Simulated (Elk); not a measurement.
**Er under changes of volume**

One of the cells (31.572 Å³/atom); the others are scaled copies at fixed shape and fractional positions:

```
Er
1.0
    -1.99104    1.99104    1.99104
     1.99104   -1.99104    1.99104
     1.99104    1.99104   -1.99104
Er
1
Direct
  0.00000 0.00000 0.00000
```

This isn't the form of Er at room conditions, which is hcp.

- Program: Elk 11.2.3 (patched build)
- Functional: PBE
- Potentials or basis: APW+lo converged
- rgkmax: 10
- k mesh: 9 × 9 × 9
- Occupations: fermi-dirac, width 0.05 eV
- Spin: collinear spin, ferromagnetic start
- Seed fields in the spheres: [3.0] a.u.

| volume (Å³/atom) | energy over the lowest point (meV/atom) | moment (μB per cell) |
| --- | --- | --- |
| 29.096 | 48.42 | 2.30 |
| 29.715 | 32.02 | 2.30 |
| 30.334 | 18.71 | 2.30 |
| 31.572 | 0.00 | 2.30 |
| 32.191 | 201.37 | 2.37 |
| 32.810 | ? | ? |

**Question.** What does the run at 32.810 Å³/atom give?

**Answer.** Energy over the lowest point 195.98 meV/atom; moment 2.38 μB per cell.

The energies don't lie on one smooth curve, so no fit is given. The run at 32.191 Å³/atom lies farthest off, from a change of basis, grid or state.

Energies are extrapolated to zero smearing.

Caveats: no other magnetic states were tried; the magnetic or orbital state may not be the lowest.

Time and hardware: 6 timed runs behind this (PBE equation of state) needed 41 to 43 s of wall time each (median 42 s), on 4 threads of Arm Neoverse V2. Launch command: `OMP_NUM_THREADS=4 elk`. The hosts were shared with other jobs.
